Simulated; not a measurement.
# Gap bowing between MgO and CaO

Plane-wave DFT, PBE, scalar-relativistic PAW potentials, cutoff 420 eV, no spin-orbit coupling; no spin polarisation. Ca takes a share x of the Mg sites in ordered cells of 8 atoms, both ends in space group Fm-3m; cell and atoms relaxed, the order of lowest energy found at each x, Kohn–Sham gaps over the whole zone.

| x | space group | V (Å³/atom) | gap (eV) |
| --- | --- | --- | --- |
| 0.000 | Fm-3m | 9.620 | 4.462 |
| 0.250 | Pm-3m | ? | ? |
| 0.500 | P4/mmm | 12.136 | 3.129 |
| 0.750 | Pm-3m | 13.167 | 3.306 |
| 1.000 | Fm-3m | 14.100 | 3.658 |

**Question.** Fit the bowing parameter and predict the missing row.

**Answer.** With E_g(x) = (1 − x)E_A + xE_B − b x(1 − x), the given alloys yield b = 3.72 eV at x = 0.500, 2.95 eV at x = 0.750; least squares gives b = 3.45 eV. At x = 0.250 the line stands at 4.261 eV and the fit at 3.614 eV; the run gave 3.385 eV. The miss is 229 meV: this row alone gives b = 4.67 eV, so one b doesn't serve. Each small cell has its own order, and the band or valley that sets the gap can change along the series. A linear mix of volumes gives 10.740 Å³/atom against 10.973 (+2.2 %). Mixing costs up to 0.30 eV per mixed site in these cells, above the k_BT ln 2 of random mixing (0.08 eV at 1300 K), so such alloys tend to separate in equilibrium.

Cost: about 1.7 core-minutes for the runs cited, on Intel Xeon Platinum 8488C (Sapphire Rapids) (shared hosts).